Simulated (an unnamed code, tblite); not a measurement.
Y2CN2O2: GFN1-xTB, run from Python

These are simulated results from tblite 0.8.0, not measurements. The cell began as a database structure and was relaxed with r2SCAN in plane waves (unnamed code). It may be hypothetical. All runs are without spin polarisation.

Space group P-3m1 (No. 164), trigonal; a = 3.707 Å, c = 8.181 Å in the conventional setting, 13.91 Å³ an atom. Y has 4 O at 2.22–2.30 Å and 3 N at 2.56 Å; C has 2 N at 1.23 Å; N has 1 C at 1.23 Å and 3 Y at 2.56 Å; O has 4 Y at 2.22–2.30 Å.

tblite solves periodic systems at the zone centre alone, so the script builds a cluster of 3×3×1 conventional cells (63 atoms), which folds in a coarse mesh of k points.

run.py reads:

```python
import json
from ase import Atoms
from ase.build import make_supercell
from ase.units import Bohr, GPa, Hartree
from tblite.interface import Calculator

atoms = Atoms(['Y', 'Y', 'C', 'N', 'N', 'O', 'O'],
              cell=[[3.70742136, 0.0, 0.0], [-1.85371068, 3.21072108, 0.0], [0.0, 0.0, 8.18116829]],
              scaled_positions=[[0.333333333, 0.666666667, 0.67743518], [0.666666667, 0.333333333, 0.32256482], [0.0, 0.0, 0.0], [0.0, 0.0, 0.149959777], [0.0, 0.0, 0.850040223], [0.333333333, 0.666666667, 0.396728361], [0.666666667, 0.333333333, 0.603271639]],
              pbc=True)
cluster = make_supercell(atoms, [[3, 0, 0], [0, 3, 0], [0, 0, 1]])
calc = Calculator('GFN1-xTB', cluster.numbers, cluster.positions / Bohr, lattice=cluster.cell[:] / Bohr, periodic=cluster.pbc)
calc.set('temperature', 0.02 / Hartree)
calc.set('max-iter', 150)
res = calc.singlepoint()
levels = res.get('orbital-energies') * Hartree
nv = round(res.get('orbital-occupations').sum() / 2)
cells = len(cluster) // len(atoms)
out = {'energy_per_cell': res.get('energy') * Hartree / cells, 'homo': levels[nv - 1], 'lumo': levels[nv],
       'stress': (-res.get('virial') * Hartree / cluster.get_volume() / GPa).tolist(), 'charges': res.get('charges')[:len(atoms)].tolist(), 'electrons': 2 * nv / cells}
json.dump(out, open('results.json', 'w'))
for key, value in out.items():
    print(key, value)
```

Command: `python run.py`.

Output:

```
------------------------------------------------------------
  cycle        total energy    energy error   density error
------------------------------------------------------------
      1     -162.7769896693  -1.6357157E+02   1.1816183E+00
      2     -146.8213918958   1.5955598E+01   1.6858150E+00
      3     -169.0966573664  -2.2275265E+01   7.7862588E-01
      4     -176.5240034470  -7.4273461E+00   4.8047957E-01
      5     -179.0402934852  -2.5162900E+00   2.9525718E-01
      6     -180.3379524618  -1.2976590E+00   6.1485797E-02
      7     -180.5291628948  -1.9121043E-01   2.1779203E-02
      8     -180.5273742824   1.7886124E-03   1.4089354E-02
      9     -180.5163979485   1.0976334E-02   2.2950009E-02
     10     -180.5236080939  -7.2101454E-03   1.7265957E-02
     11     -180.5328732930  -9.2651991E-03   3.4624142E-03
     12     -180.5332218436  -3.4855066E-04   4.0611225E-04
     13     -180.5332179630   3.8805925E-06   5.5243031E-04
     14     -180.5332267527  -8.7896269E-06   2.4290589E-05
     15     -180.5332267386   1.4036004E-08   3.5053501E-05
     16     -180.5332267670  -2.8327719E-08   1.4791017E-05
------------------------------------------------------------

energy_per_cell -545.8399248644921
homo -13.610674705548806
lumo -12.806272319777108
stress [[-2.4535449706021826, -0.0003410906542724197, -1.6063599010952496e-06], [-0.0003410906542723192, -2.4539387838053974, 6.294138518780705e-06], [-1.6063599008986998e-06, 6.2941385189626205e-06, -1.9493117697641829]]
charges [0.8330010577098461, 0.8330063349272703, 0.3684624376330279, -0.4199384230008687, -0.4199396929777168, -0.5972799749776201, -0.5972788773043549]
electrons 32.0
```

The cycle table is in hartree for the whole cluster, and the lines after it are in eV (the energy for one cell). The printed stress is in GPa and positive in compression, and the pressure is its mean diagonal.

GFN1-xTB gives a gap of 0.80 eV. On the same cell, plane-wave PBE (unnamed code, 12×12×4 k points and the special points) gives a gap of 4.04 eV and r2SCAN a gap of 4.37 eV; on shared hosts these took about 14 and 31 core-seconds on the 7-atom cell. Semilocal gaps usually lie below measured ones. xTB was fitted to molecules, so gaps, charges and pressures of solids can be far off, and the gap also depends on the size of the cluster.

The same script was run on cells scaled at fixed shape and fractional coordinates:

```json
{"volume (Å³/atom)": "12.24", "energy (meV/atom)": "30.4", "pressure (GPa, positive in compression)": "9.58", "gap (eV)": "1.21"}
{"volume (Å³/atom)": "13.08", "energy (meV/atom)": "0.0", "pressure (GPa, positive in compression)": "2.57", "gap (eV)": "1.14"}
{"volume (Å³/atom)": "13.91", "energy (meV/atom)": "0.0", "pressure (GPa, positive in compression)": "-2.29", "gap (eV)": "0.80"}
{"volume (Å³/atom)": "14.75", "energy (meV/atom)": "21.6", "pressure (GPa, positive in compression)": "-5.82", "gap (eV)": "0.45"}
{"volume (Å³/atom)": "15.58", "energy (meV/atom)": "59.1", "pressure (GPa, positive in compression)": "-8.40", "gap (eV)": "0.14"}
```

A Birch-Murnaghan fit puts the minimum at 13.49 Å³/atom, 3.1 % below the given cell, with a bulk modulus of 79.1 GPa at fixed shape.

xTB was fitted mostly to molecules, and a small cluster samples few k points, so gaps, pressures and kinks along a curve can be far from a solid's.

Spin-orbit coupling is left out.
